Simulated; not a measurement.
# Li2CuO2 (Immm): from the listed cell to zero pressure, part 3 of 4

Where does the pressure of Li2CuO2 (Immm) vanish?

DFT PBE+U (U_eff = 4 eV on Cu 3d), scalar-relativistic, plane waves, PAW. The steps go on from the part before.

## Step 4: The same volume, run 3

input.yaml reads:

```yaml
crystal:
  lattice:
    - [-1.43011, 1.827235, 4.6887]
    - [1.43011, -1.827235, 4.6887]
    - [1.43011, 1.827235, -4.6887]
  atoms:
    - { symbol: Li, position: [0.7869, 0.2869, 0.5] }
    - { symbol: Li, position: [0.2131, 0.7131, 0.5] }
    - { symbol: Cu, position: [0.5, 0.0, 0.5], spin: 0.66 }
    - { symbol: O, position: [0.3577, 0.3577, 0.0] }
    - { symbol: O, position: [0.6423, 0.6423, 0.0] }
basis:
  ecutwfc: 420
  ecutrho_ratio: 4
kpoints:
  mp_grid: { grid: [8, 8, 8] }
hamiltonian:
  xc: pbe
  hubbard: { sites: [{ species: Cu, l: d, u_eff: 4.0 }] }
scf:
  occupations: { method: gaussian, width: 0.05 }
  lower_state_search: "off"
output:
  forces: true
  stress: true
  eigenvalues: true
  populations: true
magnetization:
  spin_polarized: true
relax:
  f_tol: 0.04
  max_steps: 40
  cell: { stress_tol: 0.4, fix: [volume] }
checkpoint:
  read: start.run
  write: ck
  compress: false
  write_wavefunctions: false
  write_every: 100000
```

The run starts from a saved state of the same cell, the folder start.run.

Launch:

```
$ dft run input.yaml --threads 4 --pin off --max-ram 10240MiB --backend cpu --events-out ev --progress --plain --runs-dir out
```

Standard output:

```text
Warning: checkpoint.read: spin seed differs: saved 5263095dab56…, current b8a63cd63c7b…; the loaded state replaces the seed-built initial guess (but the starting_ns of a DFT+U solve that opens without the state's occupation matrices), so the run may converge into the producing seed's basin, or, where the symmetry group that follows from this deck's starting moments and starting_ns does not hold the saved magnetisation, lose that magnetisation at its first build. Where atoms have moved since the state was saved, this difference can also decide whether moments are moved with them. A self-consistent run of this deck without the state starts from its starting moments and, under a DFT+U term, its starting_ns
Warning: RAYON_NUM_THREADS=4 ignored (pool sized by the plan → 4); use --threads N
basis.fft_grid_basis auto: the FFT boxes are laid along the combinations [[1, 0, 1], [0, 1, 1], [0, 0, 1]] of the cell's own vectors, 3.654, 2.860 and 5.231 Å long. The dense box has 25×20×36 points. Along the cell's own vectors, as sized, it would have 36×36×36, 2.59 times as many. Of the 8 symmetry operations that the crystal satisfies within crystal.symmetry.tolerance (time reversal apart; of a slab, those that keep its plane) the dense box along the cell's own vectors carries 8, and the one as laid loses 6 of those. basis.fft_grid_basis: typed keeps the cell's own vectors: state it where this run's energies or levels are differenced outside the engine with another run's, or held beside a run that keeps those vectors.
Li: projections on atomic orbitals take those of the free atom 1s2 2s1, of charge +0.00 (hamiltonian.pseudopotentials.projection_atoms); the dataset's partial waves leave at most 8.9e-11 of an orbital's norm unspanned inside its sphere
Cu: projections on atomic orbitals take those of the free atom [Ne] 3s2 3p6 3d10 4s1, of charge +0.00 (hamiltonian.pseudopotentials.projection_atoms); the dataset's partial waves leave at most 2.0e-6 of an orbital's norm unspanned inside its sphere
O: projections on atomic orbitals take those of the free atom [He] 2s2 2p4, of charge +0.00 (hamiltonian.pseudopotentials.projection_atoms); the dataset's partial waves leave at most 1.9e-8 of an orbital's norm unspanned inside its sphere
Engine: dft, x86_64-unknown-linux-gnu
Pseudopotentials: kind: paw
Pseudopotential: Li, paw, valence charge 3, recommended cutoff 420 eV (normal), Li.paw
Pseudopotential: Cu, paw, valence charge 19, recommended cutoff 420 eV (normal), Cu.paw
Pseudopotential: O, paw, valence charge 6, recommended cutoff 420 eV (normal), O.paw
Functional definition: PBE
  parameter kappa = 0.804
  parameter beta = 0.06672455060314922
  exchange = pbe_x(kappa = kappa, mu = beta*pi^2/3)
  correlation = pbe_c(beta = beta)
Crystal: 5 atoms, lattice volume = 49.009 Å³
Basis set: ecut = 420 eV, 949 PW (Γ), FFT grids on a1+a3, a2+a3, a3, exchange–correlation on 50×40×72 points (8 copies of the dense FFT grid, shifted against one another)
Bands: 24, of which v1, the nominal top of the filled ones, is band 19 counted from 1 (18 counted from 0)
Symmetry: 8 space group operations
Space group: Immm (ITA 71), of the structure as read, at distance tolerance 3.7e-5 Å
Magnetic group: BNS 71.533 (UNI 631), of the structure as read, at distance tolerance 3.7e-5 Å
k-points: 95 of 512
Non-local potential: Li, projectors of the file, l = 0: 3, l = 1: 2, l = 2: 1
Non-local potential: Cu, projectors of the file, l = 0: 3, l = 1: 2, l = 2: 3, l = 3: 1
Non-local potential: O, projectors of the file, l = 0: 2, l = 1: 2, l = 2: 1
PAW form: soft (Blöchl's): semilocal exchange-correlation on the pseudo side does not see the compensation charge
PAW one-centre angular grid: Li, 110 points (default); XC on 64 Gauss nodes
PAW one-centre angular grid: Cu, 590 points (default); XC on 64 Gauss nodes
PAW one-centre angular grid: O, 110 points (default); XC on 64 Gauss nodes
Initial density: read from a saved state, or passed on in memory by an earlier SCF of this step, an earlier step, the calling program or the single point that the run made first
Starting moments: Σ|m| = 0.66 μB on 1 of 5 sites; this step starts from the density that it was given
Initial wavefunctions: pseudopotential atomic-orbital guess
Functional: x = pbe(κ = 0.804, μ = 0.2195149727645171), c = pbe(β = 0.06672455060314922)
iter 1 solved again at ethr=7.66e-8 eV; its pass at ethr=3.10e-3 eV (dr2=2.83e-5 eV) is discarded
SCF iter   1: F=—  HF=-8170.712588 eV  |F-HF|=—  |Δ(HF+E_count)|=         —  Δρ=4.83e-6 (↑4.83e-6 ↓2.46e-6)  dr2=6.14e-9  dr2_m=3.56e-9  M=1.000 μB ∫|m|=1.091 μB  β_m=0.30  ethr=7.66e-8  ⟨swp⟩=3.1  Hψ=29890  notcnv=0
eigensolver tolerance schedule: the retry pair's looser diagonalisation over-reported the residual by 4612.02 of it (diagonalisation noise at 0.13 of the residual, at the tolerance the schedule requests for it); recorded, not acted on — ethr = c·dr2/N_el stays at c = 1.0e-1
preconditioner: auto → none  [insulator: Δε(μ)=0.690 eV  Ē_g=13.437 eV  σ=0.050 eV  W_gap=1.00  n_scr=10 (ndim 8)  ℏωp=26.5 eV  f_vac=0.100  D(μ)=0.00/eV (n_scr^D=0)  ε∞_Penn≈4.9]
SCF iter   2: F=-8170.712588 eV  HF=-8170.712588 eV  |F-HF|=4.26e-9  |Δ(HF+E_count)|=   4.80e-9  Δρ=3.48e-6 (↑3.48e-6 ↓3.37e-6)  dr2=5.52e-9  dr2_m=2.59e-9  M=1.000 μB ∫|m|=1.091 μB  ethr=1.66e-11  ⟨swp⟩=5.9  Hψ=16705  notcnv=0
SCF 1 converged in 2 iterations: F = -8170.712588 eV  dr2 = 5.52e-9
relax step   1: F+E_penalty+E_count = -8170.71258788 eV  Δ(F+E_penalty+E_count) = +0.000e0 eV  max|allowed force component| = 4.020e-1 eV/Å  Δτ_max = 0.0000 Å  P = +3.650 GPa  Ω = 49.009 Å³  fix = [volume]  reactions: volume +3.650 GPa  (2 SCF iters, dr2 threshold 1.00e-7 eV, accepted)
Initial density: handed on by an earlier stage of this run
Initial wavefunctions: those handed on with the density
iter 1 solved again at ethr=2.33e-6 eV; its pass at ethr=3.10e-3 eV (dr2=8.63e-4 eV) is discarded
SCF iter   1: F=—  HF=-8170.722702 eV  |F-HF|=—  |Δ(HF+E_count)|=         —  Δρ=1.39e-3 (↑7.03e-4 ↓1.39e-3)  dr2=8.39e-4  dr2_m=1.80e-4  M=1.000 μB ∫|m|=1.092 μB  β_m=0.30  ethr=2.33e-6  ⟨swp⟩=1.0  Hψ=22557  notcnv=0
preconditioner: auto → none  [insulator: Δε(μ)=0.675 eV  Ē_g=13.428 eV  σ=0.050 eV  W_gap=1.00  n_scr=10 (ndim 8)  ℏωp=26.5 eV  f_vac=0.100  D(μ)=0.00/eV (n_scr^D=0)  ε∞_Penn≈4.9]
SCF iter   2: F=—  HF=-8170.722696 eV  |F-HF|=—  |Δ(HF+E_count)|=   6.22e-6  Δρ=6.58e-4 (↑5.15e-4 ↓6.58e-4)  dr2=1.56e-4  dr2_m=6.40e-5  M=1.000 μB ∫|m|=1.092 μB  β_m=0.33  ethr=2.27e-6  ⟨swp⟩=2.2  Hψ=6149  notcnv=0
SCF iter   3: F=—  HF=-8170.722758 eV  |F-HF|=—  |Δ(HF+E_count)|=   6.21e-5  Δρ=6.59e-4 (↑2.98e-4 ↓6.59e-4)  dr2=1.05e-4  dr2_m=5.43e-5  M=1.000 μB ∫|m|=1.092 μB  β_m=0.41  ethr=4.21e-7  ⟨swp⟩=2.0  Hψ=6413  notcnv=0
SCF iter   4: F=—  HF=-8170.722812 eV  |F-HF|=—  |Δ(HF+E_count)|=   5.35e-5  Δρ=1.78e-4 (↑1.62e-4 ↓1.78e-4)  dr2=8.86e-6  dr2_m=6.95e-6  M=1.000 μB ∫|m|=1.092 μB  β_m=0.41  ethr=2.84e-7  ⟨swp⟩=2.0  Hψ=6540  notcnv=0
SCF iter   5: F=—  HF=-8170.722821 eV  |F-HF|=—  |Δ(HF+E_count)|=   8.93e-6  Δρ=6.90e-5 (↑3.65e-5 ↓6.90e-5)  dr2=1.44e-6  dr2_m=1.02e-6  M=1.000 μB ∫|m|=1.092 μB  β_m=0.61  ethr=2.39e-8  ⟨swp⟩=2.0  Hψ=7180  notcnv=0
iter 6 did not close the SCF: its close was put off for a magnetic moment that had not settled (scf_convergence_deferred on its scf_iter line)
SCF iter   6: F=-8170.722821 eV  HF=-8170.722821 eV  |F-HF|=1.69e-7  |Δ(HF+E_count)|=   1.60e-7  Δρ=2.77e-5 (↑8.00e-6 ↓2.77e-5)  dr2=2.73e-7  dr2_m=1.24e-7  M=1.000 μB ∫|m|=1.092 μB  β_m=0.66  ethr=1.35e-9  ⟨swp⟩=4.9  Hψ=16735  notcnv=0
SCF iter   7: F=-8170.722821 eV  HF=-8170.722821 eV  |F-HF|=4.40e-9  |Δ(HF+E_count)|=   4.16e-9  Δρ=6.18e-6 (↑2.12e-6 ↓6.18e-6)  dr2=9.49e-9  dr2_m=5.83e-9  M=1.000 μB ∫|m|=1.092 μB  ethr=7.38e-10  ⟨swp⟩=2.1  Hψ=13925  notcnv=0
SCF 2 converged in 7 iterations: F = -8170.722821 eV  dr2 = 9.49e-9
relax step   2: F+E_penalty+E_count = -8170.72282090 eV  Δ(F+E_penalty+E_count) = -1.023e-2 eV  max|allowed force component| = 2.101e-1 eV/Å  Δτ_max = 0.0122 Å  P = +3.211 GPa  Ω = 49.009 Å³  energy of the carried Pulay correction = -2.795e-17 eV  fix = [volume]  reactions: volume +3.211 GPa  (7 SCF iters, dr2 threshold 5.00e-7 eV, accepted)
iter 1 solved again at ethr=2.63e-6 eV; its pass at ethr=3.10e-3 eV (dr2=9.72e-4 eV) is discarded
SCF iter   1: F=—  HF=-8170.726603 eV  |F-HF|=—  |Δ(HF+E_count)|=         —  Δρ=1.43e-3 (↑6.98e-4 ↓1.43e-3)  dr2=9.92e-4  dr2_m=1.76e-4  M=1.000 μB ∫|m|=1.092 μB  β_m=0.30  ethr=2.63e-6  ⟨swp⟩=2.1  Hψ=22593  notcnv=0
preconditioner: auto → none  [insulator: Δε(μ)=0.654 eV  Ē_g=13.418 eV  σ=0.050 eV  W_gap=1.00  n_scr=10 (ndim 8)  ℏωp=26.5 eV  f_vac=0.099  D(μ)=0.00/eV (n_scr^D=0)  ε∞_Penn≈4.9]
SCF iter   2: F=—  HF=-8170.726534 eV  |F-HF|=—  |Δ(HF+E_count)|=   6.86e-5  Δρ=6.12e-4 (↑5.14e-4 ↓6.12e-4)  dr2=1.83e-4  dr2_m=5.34e-5  M=1.000 μB ∫|m|=1.093 μB  β_m=0.31  ethr=2.63e-6  ⟨swp⟩=2.1  Hψ=6210  notcnv=0
SCF iter   3: F=—  HF=-8170.726560 eV  |F-HF|=—  |Δ(HF+E_count)|=   2.57e-5  Δρ=6.49e-4 (↑2.97e-4 ↓6.49e-4)  dr2=1.10e-4  dr2_m=5.20e-5  M=1.000 μB ∫|m|=1.093 μB  β_m=0.35  ethr=4.95e-7  ⟨swp⟩=2.0  Hψ=6509  notcnv=0
SCF iter   4: F=—  HF=-8170.726593 eV  |F-HF|=—  |Δ(HF+E_count)|=   3.25e-5  Δρ=2.02e-4 (↑1.56e-4 ↓2.02e-4)  dr2=5.46e-6  dr2_m=9.26e-6  M=1.000 μB ∫|m|=1.093 μB  β_m=0.39  ethr=2.97e-7  ⟨swp⟩=2.2  Hψ=6593  notcnv=0
SCF iter   5: F=—  HF=-8170.726604 eV  |F-HF|=—  |Δ(HF+E_count)|=   1.14e-5  Δρ=6.35e-5 (↑3.82e-5 ↓6.35e-5)  dr2=1.22e-6  dr2_m=9.34e-7  M=1.000 μB ∫|m|=1.093 μB  β_m=0.70  ethr=1.48e-8  ⟨swp⟩=2.0  Hψ=6935  notcnv=0
iter 6 did not close the SCF: its close was put off for a magnetic moment that had not settled (scf_convergence_deferred on its scf_iter line)
SCF iter   6: F=-8170.726604 eV  HF=-8170.726604 eV  |F-HF|=1.53e-7  |Δ(HF+E_count)|=   1.69e-7  Δρ=1.98e-5 (↑3.85e-6 ↓1.98e-5)  dr2=1.82e-7  dr2_m=4.37e-8  M=1.000 μB ∫|m|=1.093 μB  β_m=0.72  ethr=1.35e-9  ⟨swp⟩=5.0  Hψ=18045  notcnv=0
SCF iter   7: F=-8170.726604 eV  HF=-8170.726604 eV  |F-HF|=3.66e-9  |Δ(HF+E_count)|=   1.97e-8  Δρ=4.68e-6 (↑1.55e-6 ↓4.68e-6)  dr2=5.63e-9  dr2_m=3.01e-9  M=1.000 μB ∫|m|=1.093 μB  ethr=4.93e-10  ⟨swp⟩=2.0  Hψ=13499  notcnv=0
SCF 3 converged in 7 iterations: F = -8170.726604 eV  dr2 = 5.63e-9
relax step   3: F+E_penalty+E_count = -8170.72660420 eV  Δ(F+E_penalty+E_count) = -3.783e-3 eV  max|allowed force component| = 2.059e-2 eV/Å  Δτ_max = 0.0116 Å  P = +2.716 GPa  Ω = 49.009 Å³  fix = [volume]  reactions: volume +2.716 GPa  (7 SCF iters, dr2 threshold 5.00e-7 eV, accepted)
Initial wavefunctions: pseudopotential atomic-orbital guess (no wavefunctions were taken with the density)
iter 1 solved again at ethr=7.74e-8 eV; its pass at ethr=3.10e-3 eV (dr2=2.86e-5 eV) is discarded
SCF iter   1: F=—  HF=-8170.726511 eV  |F-HF|=—  |Δ(HF+E_count)|=         —  Δρ=9.48e-5 (↑9.26e-5 ↓9.48e-5)  dr2=6.01e-7  dr2_m=1.36e-8  M=1.000 μB ∫|m|=1.093 μB  β_m=0.30  ethr=7.74e-8  ⟨swp⟩=3.1  Hψ=30032  notcnv=0
preconditioner: auto → none  [insulator: Δε(μ)=0.657 eV  Ē_g=13.422 eV  σ=0.050 eV  W_gap=1.00  n_scr=10 (ndim 8)  ℏωp=26.5 eV  f_vac=0.099  D(μ)=0.00/eV (n_scr^D=0)  ε∞_Penn≈4.9]
SCF iter   2: F=—  HF=-8170.726638 eV  |F-HF|=—  |Δ(HF+E_count)|=   1.27e-4  Δρ=6.62e-5 (↑6.48e-5 ↓6.62e-5)  dr2=2.85e-7  dr2_m=5.93e-9  M=1.000 μB ∫|m|=1.093 μB  β_m=0.59  ethr=1.62e-9  ⟨swp⟩=1.3  Hψ=4806  notcnv=0
SCF iter   3: F=—  HF=-8170.726754 eV  |F-HF|=—  |Δ(HF+E_count)|=   1.16e-4  Δρ=2.29e-5 (↑1.27e-5 ↓2.29e-5)  dr2=3.20e-7  dr2_m=1.83e-8  M=1.000 μB ∫|m|=1.093 μB  β_m=0.42  ethr=7.69e-10  ⟨swp⟩=2.0  Hψ=6939  notcnv=0
SCF iter   4: F=—  HF=-8170.726755 eV  |F-HF|=—  |Δ(HF+E_count)|=   1.62e-6  Δρ=2.99e-6 (↑2.83e-6 ↓2.99e-6)  dr2=6.30e-9  dr2_m=1.38e-10  M=1.000 μB ∫|m|=1.093 μB  β_m=0.37  ethr=7.69e-10  ⟨swp⟩=2.0  Hψ=6475  notcnv=0
SCF iter   5: F=-8170.726755 eV  HF=-8170.726755 eV  |F-HF|=1.67e-8  |Δ(HF+E_count)|=   8.84e-8  Δρ=1.45e-6 (↑1.08e-6 ↓1.45e-6)  dr2=5.32e-10  dr2_m=1.16e-10  M=1.000 μB ∫|m|=1.093 μB  ethr=8.65e-12  ⟨swp⟩=3.8  Hψ=12441  notcnv=0
SCF 4 converged in 5 iterations: F = -8170.726755 eV  dr2 = 5.32e-10
relax step   4: F+E_penalty+E_count = -8170.72675532 eV  Δ(F+E_penalty+E_count) = -1.511e-4 eV  max|allowed force component| = 2.057e-2 eV/Å  Δτ_max = 0.0000 Å  P = +2.722 GPa  Ω = 49.009 Å³  fix = [volume]  reactions: volume +2.722 GPa  stress off target by 2.87e-1 GPa on what of the cell is left free  SCF on the basis re-selected at this cell (its energy is not comparable with the rows above)  (5 SCF iters)
basis re-selected at this cell: Δ(F+E_penalty+E_count) = -1.511e-4 eV, ΔP = +0.006 GPa vs the last step (what re-selecting the basis moved, of the pressure what is left beyond the Pulay correction that the steps carried, after the strain that the cell walked since its last selection, with what the two solves' SCF thresholds leave and, on support functions, any second-order correction that the steps lacked; it is no measure of the basis error at this ecutwfc). This SCF's stress stands 2.87e-1 GPa from its target on what of the cell is left free (relax.cell.stress_tol is 4.00e-1 GPa) and its largest allowed force component is 2.06e-2 eV/Å (relax.f_tol is 4.00e-2 eV/Å): within both
SCF converged after 5 iterations
Magnetization: 1.0000 μB (19.0000 up, 18.0000 down)
Absolute magnetization: 1.0804 μB (∫|ρ↑−ρ↓|, with the PAW one-centre terms)
Spin contamination: 0.0016 ħ² per cell (⟨S²⟩ above its minimum at these occupations)
Per-site moments (μB) at R_I (Å): [(0.004699459468092259, 0.7956825144001448), (0.00469945946809209, 0.7956825144001446), (0.5911339451470141, 0.8136714875575711), (0.18500989796053524, 0.7956825144001448), (0.18500989796053532, 0.7956825144001446)]
Free energy (F): -8170.726755 eV
Harris-Foulkes:  -8170.726755 eV  (|F-HF|=1.67e-8)
Internal energy: -8170.726755 eV  (E = F + TS)
E sigma→0 (E₀):  -8170.726755 eV
Fermi energy:    7.026794 eV
--- Per-component energies (eV) ---
  E_band       = -717.473090
  E_kinetic    = 694.320847
  E_local      = -6602.422479  (includes V_loc(G=0)·N_el)
  E_nonlocal   = 419.008096
  E_hartree    = 2832.200519
  E_xc         = -259.427846
  E_vxc        = -332.586198  (∫ρ·V_xc dr)
  E_hubbard    = 0.633520  (on-site DFT+U / exact-exchange correction)
  E_vhub       = -17.503789  (the Hubbard potential's part of the band-sum identity)
  E_paw        = -2018.324082  (= ΣΔE_a)
  E_vpaw       = -542.694972  (= ΣTr[D̂ρ^β])
  E_aug_tail   = 0.005246  (compensation charges beyond the density's cutoff)
  E_ewald      = -3236.720576
  E_smearing   = -0.000000  (= −TS)
  E_closure    = -0.000000  (closes the sum)
  Σ components = -8170.726755   (vs F -8170.726755, Δ=0.00e0)
--- Forces (eV/Å), atoms counted from 1 ---
  atom   1  Li     0.00000000     0.00000000     0.02057170
  atom   2  Li     0.00000000     0.00000000    -0.02057170
  atom   3  Cu     0.00000000     0.00000000     0.00000000
  atom   4  O      0.00000000     0.00000000    -0.00248460
  atom   5  O      0.00000000     0.00000000     0.00248460
  max |Σ_I F_I| component: 0.00e0 eV/Å
--- Stress (GPa, compression-positive) ---
        2.920870       0.000000       0.000000
        0.000000       2.434221       0.000000
        0.000000       0.000000       2.809434
  P = ⅓ Tr σ = 2.7215 GPa (27.215 kbar)
--- Band table (eV; the first three rows and the last of 190) ---
  k-point 0 ↑: bands = ["-106.0616", "-63.7086", "-63.6962", "-62.8351", "-37.2839", "-37.1368", "-11.4848", "-10.5612", "0.2225", "0.2492", "1.4370", "2.1267", "2.5176", "3.3767", "4.0492", "4.2453", "4.7384", "4.7794", "6.1382", "8.9564", "12.6594", "16.7118", "17.1648", "18.6579"]
  k-point 1 ↑: bands = ["-106.0614", "-63.7084", "-63.6982", "-62.8350", "-37.2706", "-37.1451", "-11.3855", "-10.5819", "0.3158", "0.4132", "1.5085", "2.0784", "2.2970", "3.2477", "4.0860", "4.1280", "4.4253", "4.5044", "6.1790", "9.5162", "13.3419", "15.5042", "18.2476", "18.3574"]
  k-point 2 ↑: bands = ["-106.0609", "-63.7079", "-63.7029", "-62.8348", "-37.2385", "-37.1649", "-11.1329", "-10.6321", "0.5041", "0.8864", "1.6972", "1.7194", "1.7779", "3.1943", "3.3993", "3.8460", "4.3294", "4.5609", "6.1923", "10.1911", "14.6408", "15.1227", "17.2448", "17.4710"]
  k-point 94 ↓: bands = ["-105.2626", "-62.6937", "-62.6802", "-62.5462", "-37.2753", "-37.1307", "-10.9185", "-10.5501", "0.9363", "2.1366", "2.6032", "2.8935", "2.9399", "2.9998", "3.5572", "4.1934", "4.5541", "5.5311", "8.3723", "10.2985", "12.8141", "16.5849", "17.7160", "18.6744"]
Occupation matrices written to <dir>
--- Relaxed structure (3 steps of the walk, 3 accepted, 1 SCFs on fresh bases) ---
  F+E_penalty+E_count = -8170.72675532 eV   max|allowed force component| = 2.057e-2 eV/Å   (the final SCF, on the basis selected at the relaxed cell)
  cell:  # Å, volume = 49.0091 Å³
    - [-1.4418745741871992, 1.8286235179692252, 4.64691266337381]
    - [1.4418745741871992, -1.8286235179692252, 4.64691266337381]
    - [1.4418745741871992, 1.8286235179692252, -4.64691266337381]
  atoms:
    - { symbol: Li, position: [0.7891086603279874, 0.28910866032798727, 0.5000000000000001] }
    - { symbol: Li, position: [0.21089133967201282, 0.7108913396720128, 0.5000000000000001] }
    - { symbol: Cu, position: [0.5, -3.699796267572691e-20, 0.5] }
    - { symbol: O, position: [0.3551653182075729, 0.3551653182075729, -6.752272535404987e-36] }
    - { symbol: O, position: [0.6448346817924273, 0.6448346817924273, 6.42289338733645e-36] }
--- Löwdin populations: 5 sites ---
  site symbol       q [e]    m [muB]
     0     Li      2.2845    -0.0007
     1     Li      2.2845    -0.0007
     2     Cu     17.9657     0.5185
     3      O      7.1033     0.2381
     4      O      7.1033     0.2381
  spilling = 0.006990 (of n_electrons = 37.000000)
```

Run time: 10 s. Hardware: 4 threads of Intel Xeon Platinum 8488C (Sapphire Rapids), shared host; peak memory 0.62 GiB.

Step by step:

| step | energy from step 1 (meV/atom) | largest force component (eV/Å) | pressure (GPa) | volume (Å³/atom) |
| --- | --- | --- | --- | --- |
| 1 | 0.0 | 0.402 | 3.65 | 9.802 |
| 2 | -2.0 | 0.210 | 3.21 | 9.802 |
| 3 | -2.8 | 0.021 | 2.72 | 9.802 |
| 4 | -2.8 | 0.021 | 2.72 | 9.802 |

Step 1 is the start. Step 4 repeats the geometry before it on a plane-wave basis chosen anew for the final cell, which leaves the energy as it was.

This gives: volume 9.802 Å³/atom, pressure 2.72 GPa, mesh gap 0.66 eV, moments in the atoms' spheres Cu 0.59; O 0.19 μB.

## Step 5: Next volume, run 4

input.yaml reads:

```yaml
crystal:
  lattice:
    - [-1.4505425253, 1.8396164431, 4.6748479723]
    - [1.4505425253, -1.8396164431, 4.6748479723]
    - [1.4505425253, 1.8396164431, -4.6748479723]
  atoms:
    - { symbol: Li, position: [0.7891086603, 0.2891086603, 0.5] }
    - { symbol: Li, position: [0.2108913397, 0.7108913397, 0.5] }
    - { symbol: Cu, position: [0.5, 0.0, 0.5], spin: 0.65 }
    - { symbol: O, position: [0.3551653182, 0.3551653182, 0.0] }
    - { symbol: O, position: [0.6448346818, 0.6448346818, 0.0] }
basis:
  ecutwfc: 420
  ecutrho_ratio: 4
kpoints:
  mp_grid: { grid: [8, 8, 8] }
hamiltonian:
  xc: pbe
  hubbard:
    sites:
      - { species: Cu, l: d, u_eff: 4.0, starting_ns: start.occupation_matrices }
    ns_hold: { iters: 6 }
scf:
  occupations: { method: gaussian, width: 0.05 }
  lower_state_search: "off"
output:
  forces: true
  stress: true
  eigenvalues: true
  populations: true
magnetization:
  spin_polarized: true
relax:
  f_tol: 0.01
  max_steps: 40
  cell: { stress_tol: 0.1, fix: [volume] }
```

start.occupation_matrices holds the open shells' occupation matrices from the neighbouring geometry.

Launch:

```
$ dft run input.yaml --threads 4 --pin off --max-ram 10240MiB --backend cpu --events-out ev --progress --plain --runs-dir out
```

Standard output (excerpt; [...] marks lines left out):

```text
Warning: RAYON_NUM_THREADS=4 ignored (pool sized by the plan → 4); use --threads N
[...]
Li: projections on atomic orbitals take those of the free atom 1s2 2s1, of charge +0.00 (hamiltonian.pseudopotentials.projection_atoms); the dataset's partial waves leave at most 8.9e-11 of an orbital's norm unspanned inside its sphere
[...]
    - { symbol: Cu, position: [0.5, 4.638448903193242e-21, 0.5] }
    - { symbol: O, position: [0.35550420525648485, 0.35550420525648485, 0.0] }
    - { symbol: O, position: [0.6444957947435153, 0.6444957947435153, 0.0] }
--- Löwdin populations: 5 sites ---
  site symbol       q [e]    m [muB]
     0     Li      2.2854    -0.0007
     1     Li      2.2854    -0.0007
     2     Cu     17.9687     0.5174
     3      O      7.1005     0.2388
     4      O      7.1005     0.2388
  spilling = 0.007011 (of n_electrons = 37.000000)
```

It took 14 s on 4 threads of Intel Xeon Platinum 8488C (Sapphire Rapids), shared host; peak memory 0.62 GiB.

How the relaxation went:

| step | energy from step 1 (meV/atom) | largest force component (eV/Å) | pressure (GPa) | volume (Å³/atom) |
| --- | --- | --- | --- | --- |
| 1 | 0.0 | 0.073 | 0.77 | 9.980 |
| 2 | -0.1 | 0.041 | 0.85 | 9.980 |
| 3 | -0.1 | 0.001 | 0.94 | 9.980 |
| 4 | -0.1 | 0.001 | 0.94 | 9.980 |

Step 1 is the start. Step 4 repeats the geometry before it on a plane-wave basis chosen anew for the final cell, which leaves the energy as it was. The run keeps the 8 symmetry operations that it found, so it can't reach a distortion that breaks them.

This gives: volume 9.980 Å³/atom, pressure 0.94 GPa, mesh gap 0.65 eV, moments in the atoms' spheres Cu 0.59; O 0.19 μB.

(Continued in part 4 of 4.)
